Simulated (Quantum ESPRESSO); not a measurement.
# WN2 (P-6m2) in Quantum ESPRESSO: a series of runs, part 2 of 4

Quantum ESPRESSO 7.5. The steps go on from the part before.

## Step 3: Phonons, PBE

The input, pw.in:

```
&CONTROL
  calculation = 'scf'
  prefix = 'pwscf'
  outdir = './tmp'
  pseudo_dir = './pseudo'
  tprnfor = .true.
  tstress = .true.
  disk_io = 'low'
/
&SYSTEM
  ibrav = 0
  celldm(1) = 8
  nat = 3
  ntyp = 2
  ecutwfc = 52
  ecutrho = 312
  nbnd = 19
  occupations = 'smearing'
  smearing = 'fd'
  degauss = 0.00367493
/
&ELECTRONS
  conv_thr = 6d-10
  electron_maxstep = 120
  mixing_beta = 0.5
/
ATOMIC_SPECIES
W    183.8400 W.GGA_PBE-JTH.UPF
N     14.0070 N.GGA_PBE-JTH.UPF
CELL_PARAMETERS alat
  0.6889024276299   0.0000000000000   0.0000000000000
 -0.3444512138031   0.5966070030421   0.0000000000000
  0.0000000000000   0.0000000000000   0.9215033852608
ATOMIC_POSITIONS crystal
W      0.6666666667    0.3333333333    0.5000000000
N      0.0000000000    0.0000000000    0.1817509600
N      0.0000000000    0.0000000000    0.8182490400
K_POINTS automatic
6 6 4 0 0 1
```

The input, relax.in:

```
&CONTROL
  calculation = 'relax'
  prefix = 'pwscf'
  outdir = './tmp'
  pseudo_dir = './pseudo'
  tprnfor = .true.
  tstress = .true.
  disk_io = 'low'
  nstep = 40
  forc_conv_thr = 0.0001
  etot_conv_thr = 1d-06
/
&SYSTEM
  ibrav = 0
  celldm(1) = 8
  nat = 3
  ntyp = 2
  ecutwfc = 52
  ecutrho = 312
  nbnd = 19
  occupations = 'smearing'
  smearing = 'fd'
  degauss = 0.00367493
/
&ELECTRONS
  conv_thr = 6d-10
  electron_maxstep = 120
  mixing_beta = 0.5
/
&IONS
  ion_dynamics = 'bfgs'
/
ATOMIC_SPECIES
W    183.8400 W.GGA_PBE-JTH.UPF
N     14.0070 N.GGA_PBE-JTH.UPF
CELL_PARAMETERS alat
  0.6889024276299   0.0000000000000   0.0000000000000
 -0.3444512138031   0.5966070030421   0.0000000000000
  0.0000000000000   0.0000000000000   0.9215033852608
ATOMIC_POSITIONS crystal
W      0.6666666667    0.3333333333    0.5000000000
N      0.0000000000    0.0000000000    0.1817509600
N      0.0000000000    0.0000000000    0.8182490400
K_POINTS automatic
6 6 4 0 0 1
```

The input, gamma.in:

```
&CONTROL
  calculation = 'bands'
  prefix = 'pwscf'
  outdir = './tmp'
  pseudo_dir = './pseudo'
  disk_io = 'low'
  verbosity = 'high'
/
&SYSTEM
  ibrav = 0
  celldm(1) = 8
  nat = 3
  ntyp = 2
  ecutwfc = 52
  ecutrho = 312
  nbnd = 19
  occupations = 'smearing'
  smearing = 'fd'
  degauss = 0.00367493
/
&ELECTRONS
  conv_thr = 1d-08
  electron_maxstep = 120
  mixing_beta = 0.5
  diago_full_acc = .true.
  startingwfc = 'random'
/
ATOMIC_SPECIES
W    183.8400 W.GGA_PBE-JTH.UPF
N     14.0070 N.GGA_PBE-JTH.UPF
CELL_PARAMETERS alat
  0.6889024276217  -0.0000000000068   0.0000000000000
 -0.3444512138049   0.5966070030526   0.0000000000000
  0.0000000000000   0.0000000000000   0.9215033852608
ATOMIC_POSITIONS crystal
W      0.6666666667    0.3333333333    0.5000000000
N      0.0000000000    0.0000000000    0.1810769310
N      0.0000000000    0.0000000000    0.8189230690
K_POINTS crystal
1
0.0 0.0 0.0 1
```

The input, scf2.in:

```
&CONTROL
  calculation = 'scf'
  prefix = 'pwscf'
  outdir = './tmp'
  pseudo_dir = './pseudo'
  tprnfor = .true.
  tstress = .true.
  disk_io = 'low'
/
&SYSTEM
  ibrav = 0
  celldm(1) = 8
  nat = 3
  ntyp = 2
  ecutwfc = 52
  ecutrho = 312
  nbnd = 19
  occupations = 'fixed'
/
&ELECTRONS
  conv_thr = 1d-13
  electron_maxstep = 120
  mixing_beta = 0.5
  startingpot = 'file'
/
ATOMIC_SPECIES
W    183.8400 W.GGA_PBE-JTH.UPF
N     14.0070 N.GGA_PBE-JTH.UPF
CELL_PARAMETERS alat
  0.6889024276217  -0.0000000000068   0.0000000000000
 -0.3444512138049   0.5966070030526   0.0000000000000
  0.0000000000000   0.0000000000000   0.9215033852608
ATOMIC_POSITIONS crystal
W      0.6666666667    0.3333333333    0.5000000000
N      0.0000000000    0.0000000000    0.1810769310
N      0.0000000000    0.0000000000    0.8189230690
K_POINTS automatic
6 6 4 0 0 1
```

The input, ph.in:

```
phonons of WN2
&INPUTPH
  prefix = 'pwscf'
  outdir = './tmp'
  tr2_ph = 1d-18
  fildyn = 'dyn'
  niter_ph = 90
  alpha_mix(1) = 0.7
  epsil = True
/
0.0000000000 0.0000000000 0.0000000000
```

The input, dynmat.in:

```
&INPUT
  fildyn = 'dyn'
  asr = 'crystal'
  lperm = .true.
  filout = 'dynmat.disp'
  fileig = 'dynmat.eig'
/
```

The input, dynmat_lo.in:

```
&INPUT
  fildyn = 'dyn'
  asr = 'crystal'
  filout = 'dynmat_lo.disp'
  fileig = 'dynmat_lo.eig'
  q(1) = 0
  q(2) = 0
  q(3) = 1
/
```

Potentials or basis: JTH 2.0 PBE.

The run is started by

```bash
$ OMP_NUM_THREADS=1 pw.x -in pw.in > pw.out
$ OMP_NUM_THREADS=1 pw.x -in relax.in > relax.out
$ OMP_NUM_THREADS=1 pw.x -in gamma.in > gamma.out
$ OMP_NUM_THREADS=1 pw.x -in scf2.in > scf2.out
$ OMP_NUM_THREADS=1 ph.x -in ph.in > ph.out
$ OMP_NUM_THREADS=1 dynmat.x -in dynmat.in > dynmat.out
$ OMP_NUM_THREADS=1 dynmat.x -in dynmat_lo.in > dynmat_lo.out
```

pw.out:

```text
This program is part of the open-source Quantum ESPRESSO suite
     for quantum simulation of materials; please cite
         "P. Giannozzi et al., J. Phys.:Condens. Matter 21 395502 (2009);
         "P. Giannozzi et al., J. Phys.:Condens. Matter 29 465901 (2017);
         "P. Giannozzi et al., J. Chem. Phys. 152 154105 (2020);
     in publications or presentations arising from this work. More details at

     file W.GGA_PBE-JTH.UPF: wavefunction(s)  5S 6S 5P 6P 5D 0D renormalized
     file N.GGA_PBE-JTH.UPF: wavefunction(s)  0S 0P renormalized
     Message from routine setup:
     using ibrav=0 with symmetry is DISCOURAGED, use correct ibrav instead

     G-vector sticks info
     --------------------
     sticks:   dense  smooth     PW     G-vecs:    dense   smooth      PW
     Sum         649     433    139                18065     9861    1669

     Using Slab Decomposition

     bravais-lattice index     =            0
     lattice parameter (alat)  =       8.0000  a.u.
     unit-cell volume          =     193.9157 (a.u.)^3
     number of atoms/cell      =            3
     number of atomic types    =            2
     number of electrons       =        24.00
     number of Kohn-Sham states=           19
     kinetic-energy cutoff     =      52.0000  Ry
     charge density cutoff     =     312.0000  Ry
     scf convergence threshold =      6.0E-10
     mixing beta               =       0.5000
     number of iterations used =            8  plain     mixing
     Exchange-correlation= SLA PW PBX PBC
                           (   1   4   3   4   0   0   0)

     celldm(1)=   8.000000  celldm(2)=   0.000000  celldm(3)=   0.000000
     celldm(4)=   0.000000  celldm(5)=   0.000000  celldm(6)=   0.000000

     crystal axes: (cart. coord. in units of alat)
               a(1) = (   0.688902   0.000000   0.000000 )
               a(2) = (  -0.344451   0.596607   0.000000 )
[... 179 lines left out ...]
    24.4595  27.6930  28.8025

          k = 0.0000-0.8381 0.1356 (  1240 PWs)   bands (ev):

   -57.5333 -22.4089 -21.7634 -21.6226  -2.1013   3.9420   7.4811   8.7311
    11.7580  13.9026  13.9337  14.9794  20.4759  20.6457  22.4195  24.2066
    25.5820  26.3116  29.5951

          k = 0.0000-0.8381 0.4069 (  1220 PWs)   bands (ev):

   -57.5331 -22.4039 -21.7618 -21.6389  -2.1464   3.3754   8.6925   9.8286
    10.7615  12.4869  15.1753  15.7745  20.8956  20.9183  21.6557  22.4260
    22.9735  27.4027  30.4177

          k = 0.2419 0.4190 0.1356 (  1229 PWs)   bands (ev):
[... 31 lines left out ...]
   -57.5258 -22.2053 -22.1004 -21.6173  -2.0630   3.7290   8.5757   9.5300
    10.6401  13.3540  14.0443  16.8670  18.9582  19.1819  22.1863  22.8249
    26.3023  29.0920  29.1007

     the Fermi energy is    17.7176 ev

!    total energy              =    -816.76281194 Ry
     total all-electron energy =      -816.762812 Ry
     estimated scf accuracy    <          2.4E-11 Ry
     smearing contrib. (-TS)   =      -0.00000000 Ry
     internal energy E=F+TS    =    -816.76281194 Ry

     The total energy is F=E-TS. E is the sum of the following terms:
     one-electron contribution =     -18.21353569 Ry
     hartree contribution      =      30.85475840 Ry
     xc contribution           =     -39.73936760 Ry
     ewald contribution        =    -151.02043565 Ry
     one-center paw contrib.   =    -638.64423139 Ry

     convergence has been achieved in  10 iterations

     Forces acting on atoms (cartesian axes, Ry/au):

     atom    1 type  1   force =     0.00000000    0.00000000    0.00000000
     atom    2 type  2   force =    -0.00000000    0.00000000   -0.00593843
     atom    3 type  2   force =     0.00000000   -0.00000000    0.00593843

     Total force =     0.008398     Total SCF correction =     0.000009

     Computing stress (Cartesian axis) and pressure

          total   stress  (Ry/bohr**3)                   (kbar)     P=       35.97
   0.00023576  -0.00000000   0.00000000           34.68       -0.00        0.00
  -0.00000000   0.00023576   0.00000000           -0.00       34.68        0.00
   0.00000000   0.00000000   0.00026195            0.00        0.00       38.53

=------------------------------------------------------------------------------=
   JOB DONE.
=------------------------------------------------------------------------------=
```

relax.out:

```text
This program is part of the open-source Quantum ESPRESSO suite
     for quantum simulation of materials; please cite
         "P. Giannozzi et al., J. Phys.:Condens. Matter 21 395502 (2009);
         "P. Giannozzi et al., J. Phys.:Condens. Matter 29 465901 (2017);
         "P. Giannozzi et al., J. Chem. Phys. 152 154105 (2020);
[... 857 lines left out ...]
W                0.6666666667        0.3333333333        0.5000000000
N                0.0000000000        0.0000000000        0.1810769310
N               -0.0000000000       -0.0000000000        0.8189230690
End final coordinates

=------------------------------------------------------------------------------=
   JOB DONE.
=------------------------------------------------------------------------------=
```

It took 7.8 min on 1 thread of Intel Xeon Platinum 8259CL at 2.50GHz (Skylake/Cascade Lake), shared host; peak memory 0.12 GiB.

Results:

* Free energy: -11112.6246 eV
* Pressure after relaxing: 3.5 GPa
* Electronic dielectric tensor (diagonal): 14.75, 14.75, 11.03
* Born charges (mean of the diagonal): W +0.22; N -0.11 e
* Highest phonon frequency at Γ, LO-TO splitting left out: 1069 cm⁻¹
* Static dielectric tensor (diagonal): 14.82, 14.82, 11.05

Step by step:
```tsv
step	energy change (eV)	largest force (eV/Å)	pressure (GPa)
1	0.0000	0.1527	3.60
2	-0.0004	0.0305	3.45
3	-0.0004	0.0005	3.47
4	-0.0004	0.0001	3.47
```

Final structure:
```yaml
crystal:
  lattice:
    - [2.91641, 0.00000, 0.00000]
    - [-1.45821, 2.52569, 0.00000]
    - [0.00000, 0.00000, 3.90111]
  atoms:
    - { symbol: W, position: [0.66667, 0.33333, 0.50000] }
    - { symbol: N, position: [0.00000, 0.00000, 0.18108] }
    - { symbol: N, position: [0.00000, 0.00000, 0.81892] }
```

Levels at points of the mesh, in eV from the valence-band top:
| k point | band 8 | band 9 | band 10 | band 11 | band 12 | band 13 | band 14 | band 15 | band 16 | band 17 |
| --- | --- | --- | --- | --- | --- | --- | --- | --- | --- | --- |
| (0.00, 0.00, 0.12) | -5.65 | -5.65 | -2.08 | -2.08 | -0.95 | 1.99 | 1.99 | 3.95 | 4.61 | 4.61 |

Phonon frequencies in cm⁻¹ (negative: imaginary):
| q point | frequencies |
| --- | --- |
| (0.000, 0.000, 0.000) | 1 1 18 554 554 629 629 737 1069 |

Electronic dielectric tensor:
```
14.75  0.00  0.00
 0.00 14.75  0.00
 0.00  0.00 11.03
```

Born effective charge tensors (e):
atom 1, W
```
 0.53  0.00  0.00
 0.00  0.53  0.00
 0.00  0.00 -0.39
```
atom 2, N
```
-0.26  0.00  0.00
 0.00 -0.26  0.00
 0.00  0.00  0.21
```
atom 3, N
```
-0.26  0.00  0.00
 0.00 -0.26  0.00
 0.00  0.00  0.21
```

Optical modes at Γ, degenerate ones joined, polar ones without the macroscopic field:
| cm⁻¹ | components | symmetry | active in | IR intensity, summed ((D/Å)²/amu) |
| --- | --- | --- | --- | --- |
| 554 | 2 | E' | IR and Raman | 0.53 |
| 629 | 2 | E'' | Raman | 0.00 |
| 736 | 1 | A''2 | IR | 0.15 |
| 1069 | 1 | A'1 | Raman | 0.00 |

Static dielectric tensor, electrons and zone-centre modes:
```
14.82  0.00  0.00
 0.00 14.82  0.00
 0.00  0.00 11.05
```

Caveat: the mesh is thin for the dielectric tensor, Born charges and intensities, which usually come out too large; the cell is more than 3 GPa from zero pressure, which shifts response properties. The run has no spin-orbit coupling, so splittings on W are missing.

[end of part 2 of 4]
